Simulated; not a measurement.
CH3F on the (111) surface of Sn, space group Fd-3m (No. 227) (top face towards +c; held atoms: 1, 2, 3, 4, 5, 6, 7, 8), one molecule per 76.7 Å². Starting structure (random tilt, lowest atom H over a hollow Sn-Sn site; the molecule's atoms stand last):

```
CELL_PARAMETERS angstrom
9.41342 0.00000 0.00000
-4.70671 8.15226 0.00000
0.00000 0.00000 24.55737
ATOMIC_POSITIONS crystal
Sn 0.66667 0.33333 0.32577
Sn 0.66667 0.83333 0.32577
Sn 0.16667 0.33333 0.32577
Sn 0.16667 0.83333 0.32577
Sn 0.50000 0.50000 0.36489
Sn 0.50000 0.00000 0.36489
Sn 0.00000 0.50000 0.36489
Sn 0.00000 0.00000 0.36489
Sn 0.00000 0.50000 0.48675
Sn 0.00000 0.00000 0.48675
Sn 0.50000 0.50000 0.48675
Sn 0.50000 0.00000 0.48675
Sn 0.83333 0.66667 0.52403
Sn 0.83333 0.16667 0.52403
Sn 0.33333 0.66667 0.52403
Sn 0.33333 0.16667 0.52403
C 0.75830 0.38127 0.61891
F 0.89002 0.36194 0.60524
H 0.66667 0.33333 0.58552
H 0.70119 0.31265 0.65693
H 0.80127 0.51334 0.62526
```

All numbers below come from DFT PBE, scalar-relativistic, plane waves, PAW. Settings: cutoff 420 eV, Γ-centred mesh 3×3×1 on the computed 21-atom cell, Gaussian smearing of 0.10 eV; no spin polarisation. The cell repeats along c with a dipole correction in the vacuum.

E_ads is per molecule, from the clean relaxed slab and the free relaxed molecule; negative means bound; no zero-point or thermal terms, forces under 0.04 eV/Å, and the free molecule is spin-polarised where open-shell. Heights count from the highest slab atom.

(1) How strongly does it adsorb?

(2) Does the molecule survive, and how close does it come to the surface?

(3) How do the dipole along +c and the top face's work function change?

Each end is the local minimum that its start leads to. This functional has no dispersion correction, so weak binding is underestimated.

Results:

(1) -0.05 eV.

(2) It stays whole. Its lowest atom lies 2.92 Å over the highest slab atom; shortest contacts F–Sn 3.51 Å.

(3) The dipole changes by +0.094 e·Å a cell, the work function by -0.22 eV.

Wall time of the runs, where recorded: PBE cell relaxation (2 atoms), 8.3 s; PBE single point (3 runs, 5 to 21 atoms), 4 to 27 s each; PBE relaxation (4 runs, 5 to 21 atoms), 22 s to 12 min each. They ran on 4 threads of Arm Neoverse V1 or Intel Xeon Platinum 8488C (Sapphire Rapids). Launch command of the longest: `dft run input.yaml --threads 4 --pin off --max-ram 10240MiB --backend cpu --events-out ev --progress --plain --runs-dir out`. This isn't a like-for-like benchmark. The hosts were shared, and the program was a development build.
